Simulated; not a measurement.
# Cd2TeSe: the cell at several levels of theory, part 3 of 3

Plane waves. Earlier steps stand in the parts before.

**4. PBEsol: cell and atoms**

It starts from the cell of step 2.

The input, input.yaml:

```yaml
crystal:
  lattice:
    - [4.5323897021, 0.0, 0.0]
    - [-2.2661948511, 3.9251646218, 0.0]
    - [0.0, 0.0, 7.4135492343]
  atoms:
    - { symbol: Cd, position: [0.6666666667, 0.3333333333, 0.4840878172] }
    - { symbol: Cd, position: [0.0, 0.0, 0.0143297633] }
    - { symbol: Te, position: [0.0, 0.0, 0.627496108] }
    - { symbol: Se, position: [0.6666666667, 0.3333333333, 0.1220873114] }
kpoints:
  mp_grid: { grid: [6, 6, 4] }
hamiltonian:
  xc: pbesol
scf:
  occupations: { method: fermi_dirac, width: 0.02 }
relax:
  f_tol: 0.005
  cell: {}
```

Run with:

```console
dft run input.yaml --threads 2 --pin off --max-ram 2211MiB --backend cpu --events-out ev --progress --plain --runs-dir out
```

Output:

```text
Warning: RAYON_NUM_THREADS=2 ignored (pool sized by the plan → 2); use --threads N
Engine: dft, aarch64-unknown-linux-gnu
Pseudopotentials: kind: paw
Pseudopotential: Cd, paw, valence charge 20, recommended cutoff 420 eV (normal), Cd.paw
Pseudopotential: Te, paw, valence charge 16, recommended cutoff 420 eV (normal), Te.paw
Pseudopotential: Se, paw, valence charge 16, recommended cutoff 420 eV (normal), Se.paw
Functional definition: PBEsol
  exchange = pbesol_x
  correlation = pbesol_c
Crystal: 4 atoms, lattice volume = 131.890 Å³
Basis set: ecut = 420 eV, 2587 PW (Γ), exchange–correlation on 64×64×100 points (8 copies of the dense FFT grid, shifted against one another)
Bands: 44, of which v1, the nominal top of the filled ones, is band 36 counted from 1 (35 counted from 0)
Symmetry: 6 space group operations
Space group: P3m1 (ITA 156), of the structure as read, at distance tolerance 5.1e-5 Å
k-points: 24 of 144 (time reversal used)
Non-local potential: Cd, projectors of the file, l = 0: 3, l = 1: 2, l = 2: 2, l = 3: 1
Non-local potential: Te, projectors of the file, l = 0: 2, l = 1: 2, l = 2: 2, l = 3: 2
Non-local potential: Se, projectors of the file, l = 0: 2, l = 1: 2, l = 2: 3, l = 3: 1
PAW form: soft (Blöchl's): semilocal exchange-correlation on the pseudo side does not see the compensation charge
PAW frozen core: Cd, regenerated for the run's functional, and the local potential with it (the file was generated under x = pbe(κ = 0.804, μ = 0.2195149727645171), c = pbe(β = 0.06672455060314922))
PAW frozen core: Te, regenerated for the run's functional, and the local potential with it (the file was generated under x = pbe(κ = 0.804, μ = 0.2195149727645171), c = pbe(β = 0.06672455060314922))
PAW frozen core: Se, regenerated for the run's functional, and the local potential with it (the file was generated under x = pbe(κ = 0.804, μ = 0.2195149727645171), c = pbe(β = 0.06672455060314922))
PAW one-centre angular grid: Cd, 590 points (default); XC on 64 Gauss nodes
PAW one-centre angular grid: Te, 590 points (default); XC on 64 Gauss nodes
PAW one-centre angular grid: Se, 590 points (default); XC on 64 Gauss nodes
Initial density: superposition of atomic densities (neutral atoms: chi_scale 0, normalization atom), corrected by the library's trained network
Initial wavefunctions: pseudopotential atomic-orbital guess
Functional: x = pbesol(κ = 0.804, μ = 0.12345679012345678), c = pbesol(β = 0.046)
SCF iter   1: F=—  HF=-28695.616583 eV  |F-HF|=—  |Δ(HF+E_count)|=         —  Δρ=3.95e-3  dr2=2.61e-2  ethr=1.77e-3  ⟨swp⟩=7.2  Hψ=4173  notcnv=0  defer=2
preconditioner: auto → Resta (q_TF=auto, 2.466 Å⁻¹)  ε∞=3.9  [insulator: Δε(μ)=0.051 eV  Ē_g=11.375 eV  σ=0.020 eV  W_gap=0.54  n_scr=34 (ndim 8)  ℏωp=19.4 eV  f_vac=0.211  D(μ)=0.34/eV (n_scr^D=0)  ε∞_Penn≈3.9]
SCF iter   2: F=—  HF=-28695.609467 eV  |F-HF|=—  |Δ(HF+E_count)|=   7.12e-3  Δρ=1.52e-3  dr2=4.98e-3  ethr=3.62e-5  ⟨swp⟩=2.2  Hψ=1800  notcnv=0  defer=68
SCF iter   3: F=—  HF=-28695.608673 eV  |F-HF|=—  |Δ(HF+E_count)|=   7.95e-4  Δρ=4.45e-4  dr2=4.36e-4  ethr=6.91e-6  ⟨swp⟩=2.0  Hψ=1520  notcnv=0  defer=68
SCF iter   4: F=—  HF=-28695.608822 eV  |F-HF|=—  |Δ(HF+E_count)|=   1.49e-4  Δρ=1.75e-4  dr2=6.67e-5  ethr=6.05e-7  ⟨swp⟩=2.0  Hψ=1432  notcnv=0  defer=68
SCF iter   5: F=—  HF=-28695.608905 eV  |F-HF|=—  |Δ(HF+E_count)|=   8.34e-5  Δρ=5.86e-5  dr2=8.75e-6  ethr=9.26e-8  ⟨swp⟩=2.0  Hψ=1404  notcnv=0  defer=68
SCF iter   6: F=—  HF=-28695.608918 eV  |F-HF|=—  |Δ(HF+E_count)|=   1.29e-5  Δρ=2.43e-5  dr2=1.08e-6  ethr=1.22e-8  ⟨swp⟩=2.0  Hψ=1661  notcnv=0  defer=68
SCF iter   7: F=—  HF=-28695.608920 eV  |F-HF|=—  |Δ(HF+E_count)|=   1.70e-6  Δρ=1.16e-5  dr2=1.85e-7  ethr=1.50e-9  ⟨swp⟩=2.0  Hψ=1805  notcnv=0  defer=68
SCF iter   8: F=-28695.608920 eV  HF=-28695.608920 eV  |F-HF|=4.62e-8  |Δ(HF+E_count)|=   2.13e-7  Δρ=2.93e-6  dr2=1.87e-8  ethr=1.39e-10  ⟨swp⟩=5.0  Hψ=3587  notcnv=0
SCF 1 converged in 8 iterations: F = -28695.608920 eV  dr2 = 1.87e-8
relax step   1: F+E_penalty+E_count = -28695.60892006 eV  Δ(F+E_penalty+E_count) = +0.000e0 eV  max|allowed force component| = 3.738e-2 eV/Å  Δτ_max = 0.0000 Å  P = -2.336 GPa  Ω = 131.890 Å³  (8 SCF iters, dr2 threshold 1.00e-7 eV, accepted)
Crystal: 4 atoms, lattice volume = 120.922 Å³
Basis set: ecut = 420 eV, 2347 PW (Γ), exchange–correlation on 64×64×100 points (8 copies of the dense FFT grid, shifted against one another)
Initial density: handed on by an earlier stage of this run
Initial wavefunctions: those handed on with the density
iter 1 solved again at ethr=2.40e-5 eV; its pass at ethr=3.10e-3 eV (dr2=1.73e-2 eV) is discarded
SCF iter   1: F=—  HF=-28695.658478 eV  |F-HF|=—  |Δ(HF+E_count)|=         —  Δρ=2.48e-3  dr2=1.73e-2  ethr=2.40e-5  ⟨swp⟩=3.0  Hψ=5334  notcnv=0
preconditioner: auto → Resta (q_TF=auto, 2.502 Å⁻¹)  ε∞=4.0  [insulator: Δε(μ)=0.312 eV  Ē_g=11.784 eV  σ=0.020 eV  W_gap=1.00  n_scr=34 (ndim 8)  ℏωp=20.3 eV  f_vac=0.169  D(μ)=0.00/eV (n_scr^D=0)  ε∞_Penn≈4.0]
SCF iter   2: F=—  HF=-28695.654352 eV  |F-HF|=—  |Δ(HF+E_count)|=   4.13e-3  Δρ=1.22e-3  dr2=4.00e-3  ethr=2.40e-5  ⟨swp⟩=2.5  Hψ=1339  notcnv=0
SCF iter   3: F=—  HF=-28695.653291 eV  |F-HF|=—  |Δ(HF+E_count)|=   1.06e-3  Δρ=3.78e-4  dr2=3.49e-4  ethr=5.56e-6  ⟨swp⟩=2.0  Hψ=1921  notcnv=0
SCF iter   4: F=—  HF=-28695.653256 eV  |F-HF|=—  |Δ(HF+E_count)|=   3.51e-5  Δρ=1.68e-4  dr2=7.54e-5  ethr=4.85e-7  ⟨swp⟩=2.0  Hψ=1792  notcnv=0  defer=1
SCF iter   5: F=—  HF=-28695.653282 eV  |F-HF|=—  |Δ(HF+E_count)|=   2.58e-5  Δρ=5.98e-5  dr2=6.33e-6  ethr=1.05e-7  ⟨swp⟩=2.0  Hψ=1486  notcnv=0  defer=1
SCF iter   6: F=—  HF=-28695.653292 eV  |F-HF|=—  |Δ(HF+E_count)|=   1.01e-5  Δρ=1.73e-5  dr2=5.58e-7  ethr=8.79e-9  ⟨swp⟩=2.0  Hψ=1487  notcnv=0  defer=1
SCF iter   7: F=-28695.653293 eV  HF=-28695.653293 eV  |F-HF|=1.29e-7  |Δ(HF+E_count)|=   9.49e-7  Δρ=6.24e-6  dr2=6.74e-8  ethr=5.56e-10  ⟨swp⟩=4.9  Hψ=3408  notcnv=0
SCF 2 converged in 7 iterations: F = -28695.653293 eV  dr2 = 6.74e-8
relax step   2: F+E_penalty+E_count = -28695.65329282 eV  Δ(F+E_penalty+E_count) = -4.437e-2 eV  max|allowed force component| = 1.106e-1 eV/Å  Δτ_max = 0.0089 Å  P = +1.393 GPa  Ω = 120.922 Å³  energy of the carried Pulay correction = +1.816e-3 eV  (7 SCF iters, dr2 threshold 4.00e-7 eV, accepted)
Crystal: 4 atoms, lattice volume = 124.755 Å³
Basis set: ecut = 420 eV, 2443 PW (Γ), exchange–correlation on 64×64×100 points (8 copies of the dense FFT grid, shifted against one another)
iter 1 solved again at ethr=3.26e-6 eV; its pass at ethr=3.10e-3 eV (dr2=2.34e-3 eV) is discarded
SCF iter   1: F=—  HF=-28695.668526 eV  |F-HF|=—  |Δ(HF+E_count)|=         —  Δρ=1.15e-3  dr2=2.39e-3  ethr=3.26e-6  ⟨swp⟩=2.5  Hψ=5342  notcnv=0
preconditioner: auto → Resta (q_TF=auto, 2.489 Å⁻¹)  ε∞=3.9  [insulator: Δε(μ)=0.127 eV  Ē_g=11.638 eV  σ=0.020 eV  W_gap=0.91  n_scr=34 (ndim 8)  ℏωp=19.9 eV  f_vac=0.188  D(μ)=0.08/eV (n_scr^D=0)  ε∞_Penn≈3.9]
SCF iter   2: F=—  HF=-28695.667974 eV  |F-HF|=—  |Δ(HF+E_count)|=   5.52e-4  Δρ=5.24e-4  dr2=4.47e-4  ethr=3.26e-6  ⟨swp⟩=2.3  Hψ=1422  notcnv=0
SCF iter   3: F=—  HF=-28695.667906 eV  |F-HF|=—  |Δ(HF+E_count)|=   6.85e-5  Δρ=1.50e-4  dr2=4.35e-5  ethr=6.20e-7  ⟨swp⟩=2.5  Hψ=1699  notcnv=0
SCF iter   4: F=—  HF=-28695.667889 eV  |F-HF|=—  |Δ(HF+E_count)|=   1.65e-5  Δρ=5.55e-5  dr2=8.71e-6  ethr=6.05e-8  ⟨swp⟩=2.0  Hψ=1728  notcnv=0
SCF iter   5: F=—  HF=-28695.667893 eV  |F-HF|=—  |Δ(HF+E_count)|=   3.87e-6  Δρ=2.35e-5  dr2=1.07e-6  ethr=1.21e-8  ⟨swp⟩=2.0  Hψ=1728  notcnv=0
SCF iter   6: F=-28695.667895 eV  HF=-28695.667895 eV  |F-HF|=1.63e-7  |Δ(HF+E_count)|=   1.83e-6  Δρ=8.99e-6  dr2=1.27e-7  ethr=5.56e-10  ⟨swp⟩=5.0  Hψ=3445  notcnv=0
SCF 3 converged in 6 iterations: F = -28695.667895 eV  dr2 = 1.27e-7
relax step   3: F+E_penalty+E_count = -28695.66789502 eV  Δ(F+E_penalty+E_count) = -1.460e-2 eV  max|allowed force component| = 1.343e-2 eV/Å  Δτ_max = 0.0140 Å  P = -0.149 GPa  Ω = 124.755 Å³  energy of the carried Pulay correction = +1.162e-3 eV  (6 SCF iters, dr2 threshold 4.00e-7 eV, accepted)
Crystal: 4 atoms, lattice volume = 124.379 Å³
iter 1 solved again at ethr=7.82e-8 eV; its pass at ethr=3.10e-3 eV (dr2=5.63e-5 eV) is discarded
SCF iter   1: F=—  HF=-28695.668174 eV  |F-HF|=—  |Δ(HF+E_count)|=         —  Δρ=1.39e-4  dr2=3.14e-5  ethr=7.82e-8  ⟨swp⟩=2.9  Hψ=4902  notcnv=0
preconditioner: auto → Resta (q_TF=auto, 2.491 Å⁻¹)  ε∞=3.9  [insulator: Δε(μ)=0.157 eV  Ē_g=11.652 eV  σ=0.020 eV  W_gap=0.96  n_scr=34 (ndim 8)  ℏωp=20.0 eV  f_vac=0.184  D(μ)=0.04/eV (n_scr^D=0)  ε∞_Penn≈3.9]
SCF iter   2: F=—  HF=-28695.668167 eV  |F-HF|=—  |Δ(HF+E_count)|=   6.97e-6  Δρ=6.01e-5  dr2=4.15e-6  ethr=4.36e-8  ⟨swp⟩=2.0  Hψ=1410  notcnv=0
SCF iter   3: F=—  HF=-28695.668166 eV  |F-HF|=—  |Δ(HF+E_count)|=   9.93e-7  Δρ=1.80e-5  dr2=4.13e-7  ethr=5.76e-9  ⟨swp⟩=2.0  Hψ=1496  notcnv=0
SCF iter   4: F=—  HF=-28695.668166 eV  |F-HF|=—  |Δ(HF+E_count)|=   1.28e-8  Δρ=5.17e-6  dr2=6.86e-8  ethr=8.23e-11  ⟨swp⟩=5.0  Hψ=3742  notcnv=0
SCF iter   5: F=-28695.668166 eV  HF=-28695.668166 eV  |F-HF|=1.00e-8  |Δ(HF+E_count)|=  6.11e-10  Δρ=2.12e-6  dr2=9.12e-9  ethr=8.23e-11  ⟨swp⟩=4.0  Hψ=3433  notcnv=0
SCF 4 converged in 5 iterations: F = -28695.668166 eV  dr2 = 9.12e-9
relax step   4: F+E_penalty+E_count = -28695.66816633 eV  Δ(F+E_penalty+E_count) = -2.713e-4 eV  max|allowed force component| = 1.316e-3 eV/Å  Δτ_max = 0.0020 Å  P = -0.009 GPa  Ω = 124.379 Å³  energy of the carried Pulay correction = +1.225e-3 eV  (5 SCF iters, dr2 threshold 5.93e-8 eV, accepted)
Basis set: ecut = 420 eV, 2443 PW (Γ), exchange–correlation on 60×60×100 points (8 copies of the dense FFT grid, shifted against one another)
Initial wavefunctions: pseudopotential atomic-orbital guess (no wavefunctions were taken with the density)
iter 1 solved again at ethr=2.02e-7 eV; its pass at ethr=3.10e-3 eV (dr2=1.45e-4 eV) is discarded
SCF iter   1: F=—  HF=-28695.666847 eV  |F-HF|=—  |Δ(HF+E_count)|=         —  Δρ=9.40e-5  dr2=1.82e-6  ethr=2.02e-7  ⟨swp⟩=3.7  Hψ=7060  notcnv=0
preconditioner: auto → Resta (q_TF=auto, 2.491 Å⁻¹)  ε∞=3.9  [insulator: Δε(μ)=0.156 eV  Ē_g=11.652 eV  σ=0.020 eV  W_gap=0.96  n_scr=34 (ndim 8)  ℏωp=20.0 eV  f_vac=0.184  D(μ)=0.04/eV (n_scr^D=0)  ε∞_Penn≈3.9]
SCF iter   2: F=—  HF=-28695.666870 eV  |F-HF|=—  |Δ(HF+E_count)|=   2.29e-5  Δρ=4.41e-5  dr2=4.69e-7  ethr=2.53e-9  ⟨swp⟩=2.0  Hψ=1893  notcnv=0
SCF iter   3: F=—  HF=-28695.666870 eV  |F-HF|=—  |Δ(HF+E_count)|=   3.29e-7  Δρ=1.20e-5  dr2=3.24e-8  ethr=6.52e-10  ⟨swp⟩=3.0  Hψ=1938  notcnv=0
SCF iter   4: F=—  HF=-28695.666870 eV  |F-HF|=—  |Δ(HF+E_count)|=   2.28e-8  Δρ=1.03e-6  dr2=6.45e-10  ethr=4.50e-11  ⟨swp⟩=2.0  Hψ=1800  notcnv=0
SCF iter   5: F=—  HF=-28695.666870 eV  |F-HF|=—  |Δ(HF+E_count)|=  7.31e-10  Δρ=3.29e-7  dr2=1.62e-10  ethr=1.00e-12  ⟨swp⟩=2.0  Hψ=1704  notcnv=0
SCF iter   6: F=-28695.666870 eV  HF=-28695.666870 eV  |F-HF|=3.64e-11  |Δ(HF+E_count)|=  2.07e-10  Δρ=1.10e-7  dr2=2.73e-11  ethr=1.00e-12  ⟨swp⟩=3.9  Hψ=3883  notcnv=0
SCF 5 converged in 6 iterations: F = -28695.666870 eV  dr2 = 2.73e-11
relax step   5: F+E_penalty+E_count = -28695.66687025 eV  Δ(F+E_penalty+E_count) = +1.296e-3 eV  max|allowed force component| = 1.304e-3 eV/Å  Δτ_max = 0.0000 Å  P = -0.007 GPa  Ω = 124.379 Å³  stress off target by 9.96e-3 GPa  SCF on the basis re-selected at this cell (its energy is not comparable with the rows above)  (6 SCF iters)
basis re-selected at this cell: Δ(F+E_penalty+E_count) = +1.296e-3 eV, ΔP = +0.001 GPa vs the last step (what re-selecting the basis moved, of the pressure what is left beyond the Pulay correction that the steps carried, after the strain that the cell walked since its last selection, with what the two solves' SCF thresholds leave and, on support functions, any second-order correction that the steps lacked; it is no measure of the basis error at this ecutwfc). The dense FFT grid was sized anew with the basis: this SCF ran on 30×30×50 points, the steps before it on 32×32×50, so part of this shift can come from that change (see relax.cell in the input reference). This SCF's stress stands 9.96e-3 GPa from its target on what of the cell is left free (relax.cell.stress_tol is 5.00e-2 GPa) and its largest allowed force component is 1.30e-3 eV/Å (relax.f_tol is 5.00e-3 eV/Å): within both
SCF converged after 6 iterations
Free energy (F): -28695.666870 eV
Harris-Foulkes:  -28695.666870 eV  (|F-HF|=3.64e-11)
Internal energy: -28695.666791 eV  (E = F + TS)
E sigma→0 (E₀):  -28695.666831 eV
Entropy (-TS):   -0.000079 eV (-0.020 meV/atom)
Fermi energy:    7.619678 eV
--- Per-component energies (eV) ---
  E_band       = -1690.111710
  E_kinetic    = 1309.163587
  E_local      = -11883.608531  (includes V_loc(G=0)·N_el)
  E_nonlocal   = -827.050510
  E_hartree    = 5798.892635
  E_xc         = -577.040325
  E_vxc        = -643.614908  (∫ρ·V_xc dr)
  E_paw        = -14480.938870  (= ΣΔE_a)
  E_vpaw       = -1242.785561  (= ΣTr[D̂ρ^β])
  E_aug_tail   = -0.000785  (compensation charges beyond the density's cutoff)
  E_ewald      = -8037.151178
  E_core_change = 2.067185  (= ΣΔE_core)
  E_smearing   = -0.000079  (= −TS)
  E_closure    = 0.000000  (closes the sum)
  Σ components = -28695.666870   (vs F -28695.666870, Δ=0.00e0)
--- Forces (eV/Å), atoms counted from 1 ---
  atom   1  Cd     0.00000000    -0.00000000    -0.00063258
  atom   2  Cd    -0.00000000     0.00000000    -0.00111686
  atom   3  Te    -0.00000000     0.00000000     0.00130401
  atom   4  Se     0.00000000    -0.00000000     0.00044602
  max |Σ_I F_I| component: 5.93e-7 eV/Å
--- Stress (GPa, compression-positive) ---
       -0.006059      -0.000000       0.000000
       -0.000000      -0.006059      -0.000000
        0.000000      -0.000000      -0.009963
  P = ⅓ Tr σ = -0.0074 GPa (-0.074 kbar)
--- Relaxed structure (4 steps of the walk, 4 accepted, 1 SCFs on fresh bases) ---
  F+E_penalty+E_count = -28695.66687025 eV   max|allowed force component| = 1.304e-3 eV/Å   (the final SCF, on the basis selected at the relaxed cell)
  cell:  # Å, volume = 124.3793 Å³
    - [4.444617581271402, 2.8308604513024982e-11, -6.490596141598348e-18]
    - [-2.222308790660217, 3.8491517354738263, 1.2981192283125084e-17]
    - [-1.0616552683975854e-17, 1.8388408649472193e-17, 7.270240315122978]
  atoms:
    - { symbol: Cd, position: [0.6666666666666664, 0.33333333333333326, 0.4836163434979735] }
    - { symbol: Cd, position: [-3.700743415524864e-17, -8.055381788314593e-20, 0.014995140976400093] }
    - { symbol: Te, position: [-3.700743415524874e-17, -5.4176889135323915e-20, 0.627943611216542] }
    - { symbol: Se, position: [0.6666666666666664, 0.33333333333333326, 0.12144590420908422] }
```

It took 23 s on 2 threads of Arm Neoverse V2, shared host; peak memory 0.45 GiB.

The path of the relaxation:

```csv
step,energy change (meV/atom),largest force (eV/Å),pressure (GPa),volume (Å³/atom)
1,0.0,0.0374,-2.34,32.972
2,-11.1,0.1106,1.39,30.231
3,-14.7,0.0134,-0.15,31.189
4,-14.8,0.0013,-0.01,31.095
5,-14.5,0.0013,-0.01,31.095
```

Step 5 solves the same cell on a plane-wave basis chosen anew, so the energy can jump there without a move.

The table lists every geometry solved, with passes on a fresh basis, whose energies don't compare exactly with the rows above.

```
                       before   after   change
                a (Å)   4.532   4.445  -1.94 %
                c (Å)   7.414   7.270  -1.93 %
     volume (Å³/atom)  32.972  31.095  -5.69 %
shortest distance (Å)   2.684   2.633  -1.89 %
          space group    P3m1    P3m1     same
```

**5. All levels compared**

The summary covers parts 1 to 3.

| level | a (Å) | c (Å) | volume (Å³/atom) | space group | SCF geometries |
| --- | --- | --- | --- | --- | --- |
| PBE | 4.532 | 7.414 | 32.972 | P3m1 | 4 |
| r2SCAN | 4.487 | 7.339 | 31.997 | P3m1 | 6 |
| PBEsol | 4.445 | 7.270 | 31.095 | P3m1 | 5 |

The first relaxation changed the volume by +2.8 % from the start. PBEsol gives the smallest cell and PBE the largest; they differ by 6.0 % in volume, a mean of 2.0 % in length.
